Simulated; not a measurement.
## How much do the gradients of SnO depend on the method?

Cell: a measured structure from the Crystallography Open Database (COD), its atoms then relaxed with PBE in this cell.

```
CELL_PARAMETERS angstrom
3.79860 0.00000 0.00000
0.00000 3.79860 0.00000
0.00000 0.00000 4.84080
ATOMIC_POSITIONS crystal
Sn 0.50000 0.00000 0.24228
Sn 0.00000 0.50000 0.75772
O 0.00000 0.00000 0.00000
O 0.50000 0.50000 0.00000
```

Atoms are numbered from 1 in the order listed; like atoms form one site, named after its first atom.

First run. Computed with an electronic-structure code: DFT, PBE, plane waves and PAW, scalar-relativistic, 420 eV cutoff, Γ-centred 12×12×10 k-points, Fermi–Dirac smearing 0.05 eV.

```csv
site,atom,V_zz (10²¹ V/m²),η
Sn,1,-17.72,0.00
O,3,0.68,0.00
```

Second run. The same atoms and settings, except that spin–orbit coupling is included (fully relativistic PAW files).

Q: Given the first result, estimate the second.

A: 

```json
{"site": "Sn", "atom": "1", "V_zz": "-17.80", "η": "0.00", "change of V_zz": "-0.08"}
{"site": "O", "atom": "3", "V_zz": "0.68", "η": "0.00", "change of V_zz": "0.00"}
```

The largest change of V_zz is on Sn, from -17.72 to -17.80.

With no gap above 0.1 eV, as in a metal, the gradients can converge slowly in k. Semilocal functionals make gaps too small and can close them, so the real compound need not be a metal.

Time and hardware: of two timed runs behind this (inputs of 4 atoms), the shorter needed 28 s of wall time and the longer 68 s, on one thread of Intel Xeon 6975P-C (Granite Rapids). Launch command: `dft run input.yaml --threads 1 --pin off --max-ram 3072MiB --backend cpu --events-out ev --progress --plain --runs-dir out`. The hosts were shared, and the program was a development build.
